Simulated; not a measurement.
# TlBiSe2 under changes of volume

One of the cells (30.115 Å³/atom); the others are scaled copies at fixed shape and fractional positions:

```
Bi Tl Se
1.0
     2.14116    1.23620    7.58498
    -2.14116    1.23620    7.58498
     0.00000   -2.47240    7.58498
Bi Tl Se
1 1 2
Direct
  0.00000 0.00000 0.00000
  0.50000 0.50000 0.50000
  0.26120 0.26120 0.26120
  0.73880 0.73880 0.73880
```

The cell comes from a database or a generator and needn't be the stable form of this composition.

- Program: an electronic-structure code
- Functional: PBEsol
- Potentials or basis: all-electron LAPW, scalar-relativistic
- Cutoff: 186 eV (chosen from the basis error)
- Basis error allowed: 0.002 eV/atom
- k mesh: 7 × 7 × 7
- Occupations: fermi-dirac, width 0.05 eV
- Spin: no spin polarisation

| volume (Å³/atom) | energy over the lowest point (meV/atom) | pressure (GPa) | gap on the mesh (eV) | largest force (eV/Å) |
| --- | --- | --- | --- | --- |
| 28.308 | 3.42 | 1.5 | 0.02 | 0.354 |
| 28.911 | 0.00 | 0.3 | 0.03 | 0.243 |
| 29.513 | 0.69 | -0.7 | 0.08 | 0.140 |
| 30.115 | 5.05 | -1.6 | 0.12 | 0.045 |
| 30.717 | 12.68 | -2.4 | 0.16 | 0.043 |
| 31.320 | ? | ? | ? | ? |
| 31.922 | 36.35 | -3.8 | 0.24 | 0.202 |

Question: What does the run at 31.320 Å³/atom give?

Answer: Energy over the lowest point 23.24 meV/atom; pressure -3.2 GPa; gap on the mesh 0.20 eV; largest force 0.125 eV/Å.

Worked out: A Birch-Murnaghan fit of order 3 (a polynomial in V^(-2/3)) to the other rows has its minimum at 29.10 Å³/atom with B0 = V·E''(V) = 51 GPa and B' = 4.6 at fixed shape and positions, which overstates the stiffness. It gives 23.23 meV/atom at 31.320 Å³/atom, against the run's 23.24, and -dE/dV = -3.2 GPa, against -3.2.

Energies are extrapolated to zero smearing.

Caveats: spin-orbit coupling is left out, which as a rule narrows the gap of such compounds by several tenths of an eV; an odd mesh through Γ misses points on the zone boundary, where band edges often lie.

Run times: 7 timed runs behind this (PBEsol single point; inputs of 4 atoms) took 32 to 35 s of wall time each (median 34 s), on 2 threads of Arm Neoverse V1. Launch command: `dft run input.yaml --threads 2 --pin off --max-ram 6144MiB --backend cpu --events-out ev --progress --plain --runs-dir out`. The hosts were shared, and the program was a development build.
